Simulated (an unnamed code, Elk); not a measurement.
# unnamed-code LAPW against Elk on Pt

```
Pt
1.0
     0.00000    1.95790    1.95790
     1.95790    0.00000    1.95790
     1.95790    1.95790    0.00000
Pt
1
Direct
  0.00000 0.00000 0.00000
```

The cell comes from COD entry 9012957, which wasn't checked; take it as a given geometry. It is an old determination, and later ones may differ.

Spin–orbit coupling is left out, though it moves levels of the heavy atoms by tenths of an eV or more.

All numbers are computed: DFT, PBE, all-electron LAPW, scalar-relativistic (unnamed code); DFT, PBE, all-electron APW+lo, Dirac cores, scalar-relativistic bands (Elk 11.2.3 with local patches).

For LAPW: a Γ-centred 18×18×18 k mesh, Fermi–Dirac smearing of 0.03 eV, basis error target 0.25 meV/atom, no spin polarisation. Elk uses a Γ-centred 13×13×13 k mesh, Fermi–Dirac smearing of 0.0816 eV, R·Kmax = 8 on the mean sphere radius, lmax = 10.

Levels are in eV from the Fermi level of each run, named by the unnamed code's filling and matched by band index.

```
                                         quantity  unnamed    Elk  difference
third level below zero at Γ (0.000, 0.000, 0.000)  -3.834  -3.836      -0.002
  highest filled level at Γ (0.000, 0.000, 0.000)  -1.658  -1.644      +0.014
third level below zero at X (0.500, 0.000, 0.500)  -7.155  -7.163      -0.008
    lowest empty level at X (0.500, 0.000, 0.500)   0.496   0.503      +0.007
     third empty level at X (0.500, 0.000, 0.500)   1.754   1.747      -0.007
third level below zero at U (0.625, 0.250, 0.625)  -2.896  -2.898      -0.002
  highest filled level at U (0.625, 0.250, 0.625)  -0.178  -0.173      +0.005
    lowest empty level at U (0.625, 0.250, 0.625)   5.757   5.749      -0.008
```

Task: How closely do the listed levels (all under 8 eV) agree, and where least?

Result: On average within 7 meV; the largest difference is 14 meV, for the highest filled level at Γ (0.000, 0.000, 0.000). Mesh, smearing or basis can differ between the runs, so the differences give a measure of numerical error and don't rank the programs.

Wall times: unnamed code, 28 s on one thread (processor not recorded). Time covers all that its run computed. Some hosts were shared with other jobs. The unnamed code was a development build.
